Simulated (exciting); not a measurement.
A run of exciting sodium is set up as follows.

input.xml

```xml
<input>
  <title>NbRu</title>
  <structure speciespath="./" tshift="false">
    <crystal scale="1">
      <basevect>5.669178373877 0.000000000000 0.000000000000</basevect>
      <basevect>0.000000000000 5.669178373877 0.000000000000</basevect>
      <basevect>0.000000000000 0.000000000000 6.387274301235</basevect>
    </crystal>
    <species speciesfile="Ru.xml" rmt="2.3">
      <atom coord="0.497611000000 0.511628000000 0.510259000000"/>
    </species>
    <species speciesfile="Nb.xml" rmt="2.3">
      <atom coord="-0.011789000000 -0.003151000000 -0.009431000000"/>
    </species>
  </structure>
  <groundstate do="fromscratch" ngridk="9 9 8" rgkmax="9" gmaxvr="14" lmaxapw="10" lmaxmat="10" lmaxvr="8" xctype="GGA_PBE_SOL" stype="Fermi Dirac" swidth="0.00183747" nempty="18" ValenceRelativity="iora*" epsengy="1e-05" epspot="1e-05" maxscl="60" tforce="true" outputlevel="normal"/>
  <properties>
    <chargedensityplot>
      <plot3d>
        <box grid="15 15 17">
          <origin coord="0 0 0"/>
          <point coord="1 0 0"/>
          <point coord="0 1 0"/>
          <point coord="0 0 1"/>
        </box>
      </plot3d>
    </chargedensityplot>
    <elfplot>
      <plot3d>
        <box grid="15 15 17">
          <origin coord="0 0 0"/>
          <point coord="1 0 0"/>
          <point coord="0 1 0"/>
          <point coord="0 0 1"/>
        </box>
      </plot3d>
    </elfplot>
    <exccplot>
      <plot3d>
        <box grid="15 15 17">
          <origin coord="0 0 0"/>
          <point coord="1 0 0"/>
          <point coord="0 1 0"/>
          <point coord="0 0 1"/>
        </box>
      </plot3d>
    </exccplot>
  </properties>
</input>
```

Potentials or basis: all-electron LAPW+lo, shipped species files, valence relativity iora*.

Run with:

```sh
$ OMP_NUM_THREADS=1 exciting_smp
```

Q: Predict the band gap on the k mesh.

A: None (metal or under the smearing width).

Q: What does it give for the largest force?

A: 0.390 eV/Å.

Forces in eV/Å, atoms in the order of the input:
```
Ru  -0.144 -0.224 -0.284
Nb   0.144  0.224  0.284
```

Caveat: the log's total energy holds no entropy term; the free energy is that total less TS from the occupations.

Timing: the PBEsol single point behind this (2 atoms in its input) needed 16 min of wall time on one thread of Arm Neoverse V1. The host was shared with other jobs.
